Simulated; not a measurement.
# Zone-centre phonons of SbAs at 3 GPa: input and output

These are results of an electronic-structure code, DFT PBEsol, scalar-relativistic, plane waves, PAW, not measurements.

Launched with:
```bash
dft run input.yaml --threads 1 --pin off --max-ram 3072MiB --backend cpu --events-out ev --progress --plain --runs-dir out
```

Input (bare energies are in eV):
```yaml
crystal:
  lattice:
    - [2.0129113472, 1.1621549082, 3.287053945]
    - [-2.0129113472, 1.1621549082, 3.287053945]
    - [0.0, -2.3243098163, 3.287053945]
  atoms:
    - { symbol: Sb, position: [0.5, 0.5, 0.5] }
    - { symbol: As, position: [0.0, 0.0, 0.0] }
basis:
  ecutwfc: 420
kpoints:
  mp_grid: { grid: [12, 12, 12] }
hamiltonian:
  xc: pbesol
scf:
  occupations: { method: fermi_dirac, width: 0.15 }
output:
  eigenvalues: true
phonons:
  method: dfpt
  eigenvectors: true
```

The end of the output:
```
--- Phonons (Γ-DFPT): 2 representative perturbations + reference, on 189 of 1728 k-points (Σ response iterations 6) ---
  k mesh reduced under 6 symmetry operations, with k and −k counted as one. Each operation leaves every solved perturbation unchanged. A smaller set is not used because it would not reduce the number of displacements ...
  ASR residual: 1.044e-4 → 0.000e0 eV/Å²; symmetrization residual: 2.828e-6 eV/Å²
  ASR residual per site (eV/Å²): 4.51e-5 1.04e-4
  Γ frequencies (cm⁻¹): -103.23 -103.23 -103.23 0.00 0.00 0.00
  non-analytic LO–TO correction: not included (Born effective charges unavailable; polar crystals: no LO–TO splitting at Γ)
```

It took 51 s on 1 thread of Arm Neoverse V1, on a shared host, peak memory 0.78 GiB.

In a metal, frequencies and elastic constants depend on the k mesh and the smearing, soft modes and shear constants most.

Negative frequencies stand for imaginary ones: the cell is unstable against these modes.